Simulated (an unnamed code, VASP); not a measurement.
One calculation of KHO, two programs

```
CELL_PARAMETERS angstrom
5.64683 0.00000 0.00000
0.00000 3.96830 0.00000
-3.02031 0.00000 7.24778
ATOMIC_POSITIONS crystal
K 0.72030 0.24637 0.43483
K 0.72030 0.25363 0.93483
K 0.27970 0.75363 0.56517
K 0.27970 0.74637 0.06517
H 0.06644 0.38749 0.26556
H 0.06644 0.11251 0.76556
H 0.93356 0.61251 0.73444
H 0.93356 0.88749 0.23444
O 0.20735 0.22894 0.28740
O 0.20735 0.27106 0.78740
O 0.79265 0.77106 0.71260
O 0.79265 0.72894 0.21260
```

The cell comes from a database or a generator and needn't be the stable form of this composition.

Alike in both runs: task electric field gradients; functional PBE; k mesh 5 × 6 × 3; occupations fermi-dirac, width 0.02 eV; no spin polarisation.

|  | VASP | unnamed code |
| --- | --- | --- |
| version | VASP 6.6.1 | unnamed code |
| potentials or method | VASP PAW PBE potentials, release 64 (K_sv, H, O) | plane-wave PAW, scalar-relativistic |
| plane-wave cutoff (eV) | 520 | 420 |
| valence electrons in the cell | 64 | 64 |

|  | VASP | unnamed code | unnamed code less VASP |
| --- | --- | --- | --- |
| gap on the k mesh at the Fermi level (eV) | 3.98 | 3.99 | +0.009 |
| pressure (GPa) | 2.4 | 2.2 | -0.17 |
| largest component of the traceless stress (GPa) | 0.37 | 0.28 | -0.085 |
| rms of the force components (eV/Å) | 0.205 | 0.149 | -0.0564 |
| Vzz of the field gradient on the site that differs most (V/Å²) | 112.6 | 114.2 | +1.67 |

Atom by atom the forces differ by 0.057 eV/Å (rms over components).

Caveats: an odd mesh through Γ misses points on the zone boundary, where band edges often lie. A hybrid or GW would open this gap; PBE tends to underestimate it.

How long it took:

|  | VASP | unnamed code |
| --- | --- | --- |
| wall time | not given | 18 s |
| run on | 1 core | 1 thread |
| processor | AMD EPYC 9R14 (Zen 4) | Intel Xeon Platinum 8375C (Ice Lake) |
| launch command | `mpirun -np 1 vasp_std > vasp.out` | `dft run input.yaml --threads 1 --pin off --max-ram 2560MiB --backend cpu --events-out ev --progress --plain --runs-dir out` |

Each run was timed once on a shared host, so it is rough. A time includes anything else that the run computed. The unnamed code was a development build.
